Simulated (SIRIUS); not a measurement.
## TaP under changes of volume

One of the cells (15.756 Å³/atom); the others are scaled copies at fixed shape and fractional positions:

```
Ta P
1.0
    -1.66250    1.66250    5.70070
     1.66250   -1.66250    5.70070
     1.66250    1.66250   -5.70070
Ta P
2 2
Direct
  0.74958 0.74958 0.00000
  0.49958 0.99958 0.50000
  0.16642 0.16642 0.00000
  0.91642 0.41642 0.50000
```

The cell is a database's computed one.

| Quantity | Value |
| --- | --- |
| Program | SIRIUS 7.12.0 |
| Functional | PBEsol |
| Potentials or basis | PseudoDojo 0.4.1 PBEsol standard (scalar relativistic) |
| Cutoff | 807 eV |
| Density cutoff | 3227 eV |
| k mesh | 11 × 11 × 11 |
| Occupations | fermi-dirac, width 0.05 eV |
| Spin | no spin polarisation |

```tsv
volume (Å³/atom)	energy over the lowest point (meV/atom)	pressure (GPa)	largest force (eV/Å)
14.811	19.22	10.1	0.039
15.126	4.68	4.8	0.030
15.441	0.00	0.0	0.021
15.756	4.18	-4.2	0.012
16.071	16.31	-8.1	0.005
16.386	35.60	-11.5	0.002
16.702	?	?	?
```

**Question.** What does the run at 16.702 Å³/atom give?

**Answer.** Energy over the lowest point 61.32 meV/atom; pressure -14.6 GPa; largest force 0.008 eV/Å.

Worked out: A Birch-Murnaghan fit of order 3 (a polynomial in V^(-2/3)) to the other rows has its minimum at 15.44 Å³/atom with B0 = V·E''(V) = 220 GPa and B' = 4.3 at fixed shape and positions, which overstates the stiffness. It gives 61.41 meV/atom at 16.702 Å³/atom, against the run's 61.32, and -dE/dV = -14.6 GPa, against -14.6.

Energies are extrapolated to zero smearing.

Run times: 7 timed runs behind this (PBEsol single point; inputs of 4 atoms) took 86 s to 1.7 min of wall time each (median 98 s), on 4 threads of Intel Xeon 6975P-C (Granite Rapids). The hosts were shared with other jobs, which can slow a run.
